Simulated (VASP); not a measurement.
# NbB2 (P6/mmm) in VASP: further runs, part 2 of 2

VASP 6.6.1. The steps go on from the part before.

### Step 3. Single point, PBE, non-collinear spin, zero start, spin-orbit coupling

This run uses another cell than the first one, of 9.09 Å³/atom, 0.943 times its volume.

INCAR reads:

```
SYSTEM = NbB2
PREC     = Accurate       ! precision mode
ENCUT    = 520            ! plane-wave cutoff, eV
EDIFF    = 1E-7           ! SCF threshold, eV
ISMEAR   = 0              ! smearing method
SIGMA    = 0.05           ! smearing width, eV
LREAL    = .FALSE.        ! projectors in reciprocal space
LASPH    = .TRUE.         ! aspherical terms in the spheres
NELM     = 150            ! most SCF steps
ALGO     = Normal         ! electronic algorithm
ISIF     = 2              ! what is computed and relaxed
LWAVE    = .FALSE.        ! write WAVECAR
LCHARG   = .FALSE.        ! write CHGCAR
LNONCOLLINEAR= .TRUE.         ! non-collinear magnetism
MAGMOM   = 0 0 0 0 0 0 0 0 0 ! initial moments
LORBIT   = 11             ! projections on sites
LSORBIT  = .TRUE.         ! spin-orbit coupling
GGA_COMPAT= .FALSE.      
LORBMOM  = .TRUE.       
LMAXMIX  = 4              ! l up to which the mixer works
GGA      = PE             ! functional
NBANDS   = 32             ! bands
```

KPOINTS reads:

```
Automatic mesh
0
G
  10 10 8
  0 0 0
```

POSCAR reads:

```
NbB2
1.0
    3.0860000000      0.0000000000      0.0000000000
   -1.5430000000      2.6725543961      0.0000000000
    0.0000000000      0.0000000000      3.3060000000
Nb B
1 2
Direct
    0.0000000000      0.0000000000      0.0000000000
    0.6666666667      0.3333333333      0.5000000000
    0.3333333333      0.6666666667      0.5000000000
```

Potentials or basis: VASP PAW PBE potentials, release 64 (Nb_sv, B).

Started as:

```sh
$ cat potpaw_PBE.64/Nb_sv/POTCAR potpaw_PBE.64/B/POTCAR > POTCAR
$ mpirun -np 1 vasp_ncl > vasp.out
```

OUTCAR:

```text
SYSTEM = NbB2
   PREC = Accurate
   ENCUT = 520
   EDIFF = 1E-7
   ISMEAR = 0
   LREAL = .FALSE.
   LASPH = .TRUE.
   NELM = 150
   ISIF = 2
   LNONCOLLINEAR = .TRUE.
   LORBIT = 11
   LSORBIT = .TRUE.
   GGA = PE

 ion  position               nearest neighbor table
   1  0.000  0.000  0.000-   2 2.43   3 2.43   2 2.43   3 2.43   2 2.43   2 2.43   3 2.43   3 2.43
                             2 2.43   2 2.43   3 2.43   3 2.43
   2  0.667  0.333  0.500-   3 1.78   3 1.78   3 1.78   1 2.43   1 2.43   1 2.43   1 2.43   1 2.43
                             1 2.43
   3  0.333  0.667  0.500-   2 1.78   2 1.78   2 1.78   1 2.43   1 2.43   1 2.43   1 2.43   1 2.43
                             1 2.43

  LATTYP: Found a hexagonal cell.
 ALAT       =     3.0860000000
 C/A-ratio  =     1.0712896954

  Lattice vectors:

 A1 = (   3.0860000000,   0.0000000000,   0.0000000000)
 A2 = (  -1.5430000000,   2.6725543961,   0.0000000000)
 A3 = (   0.0000000000,   0.0000000000,   3.3060000000)

Analysis of symmetry for initial positions (statically):
=====================================================================
 Subroutine PRICEL returns:
 Original cell was already a primitive cell.

 Routine SETGRP: Setting up the symmetry group for a
 hexagonal supercell.

 Subroutine GETGRP returns: Found 24 space group operations
 (whereof 24 operations were pure point group operations)
 out of a pool of 24 trial point group operations.

The static configuration has the point symmetry D_6h.

Analysis of symmetry for dynamics (positions and initial velocities):
=====================================================================
 Subroutine PRICEL returns:
 Original cell was already a primitive cell.

 Routine SETGRP: Setting up the symmetry group for a
 hexagonal supercell.

 Subroutine GETGRP returns: Found 24 space group operations
 (whereof 24 operations were pure point group operations)
 out of a pool of 24 trial point group operations.

The dynamic configuration has the point symmetry D_6h.

Analysis of structural, dynamic, and magnetic symmetry:
=====================================================================
 Subroutine PRICEL returns:
 Original cell was already a primitive cell.

 Routine SETGRP: Setting up the symmetry group for a
 hexagonal supercell.

 Subroutine GETGRP returns: Found 24 space group operations
 (whereof 24 operations were pure point group operations)
 out of a pool of 24 trial point group operations.

The overall configuration has the point symmetry D_6h.

 Subroutine INISYM returns: Found 24 space group operations
 (whereof 24 operations are pure point group operations),
 and found     1 'primitive' translations

----------------------------------------------------------------------------------------

                                     Primitive cell

  volume of cell :      27.2662

  direct lattice vectors                    reciprocal lattice vectors
     3.086000000  0.000000000  0.000000000     0.324044070  0.187086931  0.000000000
    -1.543000000  2.672554396  0.000000000     0.000000000  0.374173862  0.000000000
     0.000000000  0.000000000  3.306000000     0.000000000  0.000000000  0.302480339
[... 971 lines left out ...]
  Direction    XX          YY          ZZ          XY          YZ          ZX
  --------------------------------------------------------------------------------------
  -------------------------------------------------------------------------------------
  Total        1.0882054      1.0882054      0.8873056      0.0000000      0.0000000      0.0000000
  in kB       63.9434595     63.9434595     52.1384925      0.0000000      0.0000000      0.0000000
  external PRESSURE =      60.0084705 kB  Pullay stress =       0.0000000 kB

 VOLUME and BASIS-vectors are now :
 -----------------------------------------------------------------------------
  energy-cutoff  :      520.00
  volume of cell :       27.27
      direct lattice vectors                 reciprocal lattice vectors
     3.086000000  0.000000000  0.000000000     0.324044070  0.187086931  0.000000000
    -1.543000000  2.672554396  0.000000000     0.000000000  0.374173862  0.000000000
     0.000000000  0.000000000  3.306000000     0.000000000  0.000000000  0.302480339

 POSITION                                       TOTAL-FORCE (eV/Angst)
 -----------------------------------------------------------------------------------
      0.00000      0.00000      0.00000        -0.000000      0.000000     -0.000000
      1.54300      0.89085      1.65300        -0.000000      0.000000      0.000000
     -0.00000      1.78170      1.65300         0.000000     -0.000000     -0.000000
 -----------------------------------------------------------------------------------
    total drift:                               -0.000000      0.000000     -0.000000

  FREE ENERGIE OF THE ION-ELECTRON SYSTEM (eV)
  ---------------------------------------------------
  free  energy   TOTEN  =       -25.8973685336 eV

  energy  without entropy=      -25.8946882529  energy(sigma->0) =      -25.89602839

 orbital moment (x)

 # of ion     p       d       tot
 ----------------------------------------
  1         0.000  -0.000  -0.000
  2         0.000   0.000   0.000
  3         0.000   0.000   0.000
 ----------------------------------------
            0.000  -0.000   0.000

 orbital moment (y)

 # of ion     p       d       tot
 ----------------------------------------
  1         0.000  -0.000  -0.000
  2         0.000   0.000   0.000
  3        -0.000   0.000  -0.000
 ----------------------------------------
            0.000  -0.000   0.000

 orbital moment (z)

 # of ion     p       d       tot
 ----------------------------------------
  1         0.000   0.000   0.000
  2         0.000   0.000   0.000
  3         0.000   0.000   0.000
 ----------------------------------------
            0.000   0.000   0.000

 Spin-Orbit-Coupling matrix elements

 Ion:    1  E_soc:     -0.1671195
 l=   1
     0.0000000    -0.0261466    -0.0262701
    -0.0261466     0.0000000    -0.0261466
    -0.0262701    -0.0261466     0.0000000
 l=   2
     0.0000000    -0.0003296     0.0000000    -0.0003296    -0.0014988
    -0.0003296     0.0000000    -0.0009599    -0.0002594    -0.0003296
     0.0000000    -0.0009599     0.0000000    -0.0009599     0.0000000
    -0.0003296    -0.0002594    -0.0009599     0.0000000    -0.0003296
    -0.0014988    -0.0003296     0.0000000    -0.0003296     0.0000000
 l=   3
     0.0000000     0.0000000     0.0000000     0.0000000     0.0000000     0.0000000     0.0000000
     0.0000000     0.0000000     0.0000000     0.0000000     0.0000000     0.0000000     0.0000000
     0.0000000     0.0000000     0.0000000     0.0000000     0.0000000     0.0000000     0.0000000
     0.0000000     0.0000000     0.0000000     0.0000000     0.0000000     0.0000000     0.0000000
[... 29 lines left out ...]
 l=   2
     0.0000000     0.0000000     0.0000000     0.0000000     0.0000000
     0.0000000     0.0000000     0.0000000     0.0000000     0.0000000
     0.0000000     0.0000000     0.0000000     0.0000000     0.0000000
     0.0000000     0.0000000     0.0000000     0.0000000     0.0000000
     0.0000000     0.0000000     0.0000000     0.0000000     0.0000000
 l=   3
     0.0000000     0.0000000     0.0000000     0.0000000     0.0000000     0.0000000     0.0000000
     0.0000000     0.0000000     0.0000000     0.0000000     0.0000000     0.0000000     0.0000000
     0.0000000     0.0000000     0.0000000     0.0000000     0.0000000     0.0000000     0.0000000
     0.0000000     0.0000000     0.0000000     0.0000000     0.0000000     0.0000000     0.0000000
     0.0000000     0.0000000     0.0000000     0.0000000     0.0000000     0.0000000     0.0000000
     0.0000000     0.0000000     0.0000000     0.0000000     0.0000000     0.0000000     0.0000000
     0.0000000     0.0000000     0.0000000     0.0000000     0.0000000     0.0000000     0.0000000

 total charge

# of ion       s       p       d       tot
------------------------------------------
    1        2.152   6.060   2.563  10.775
    2        0.670   1.313   0.000   1.983
    3        0.670   1.313   0.000   1.983
--------------------------------------------------
tot          3.492   8.687   2.563  14.741

 magnetization (x)

# of ion       s       p       d       tot
------------------------------------------
    1        0.000   0.000   0.000   0.000
    2        0.000   0.000   0.000   0.000
    3       -0.000   0.000   0.000   0.000
--------------------------------------------------
tot          0.000   0.000   0.000   0.000

 magnetization (y)

# of ion       s       p       d       tot
------------------------------------------
    1        0.000   0.000   0.000   0.000
    2        0.000   0.000   0.000   0.000
    3        0.000   0.000   0.000   0.000
--------------------------------------------------
tot          0.000   0.000   0.000   0.000

 magnetization (z)

# of ion       s       p       d       tot
------------------------------------------
    1        0.000   0.000   0.000   0.000
    2        0.000   0.000   0.000   0.000
    3        0.000   0.000   0.000   0.000
--------------------------------------------------
tot          0.000   0.000   0.000   0.000
```

Wall time 2.4 min (1 thread of Intel Xeon Platinum 8259CL at 2.50GHz (Skylake/Cascade Lake), shared host); peak memory 0.26 GiB.

What came out:

* Free energy: -25.8974 eV
* Pressure: 6.0 GPa
* Net moment: 0.00 μB per cell
* Valence electrons inside the program's atomic spheres: Nb 10.78; B 1.98

Moments on the atoms (μB; x, y, z):
```
Nb  0.00 0.00 0.00
B   0.00 0.00 0.00
B   0.00 0.00 0.00
```
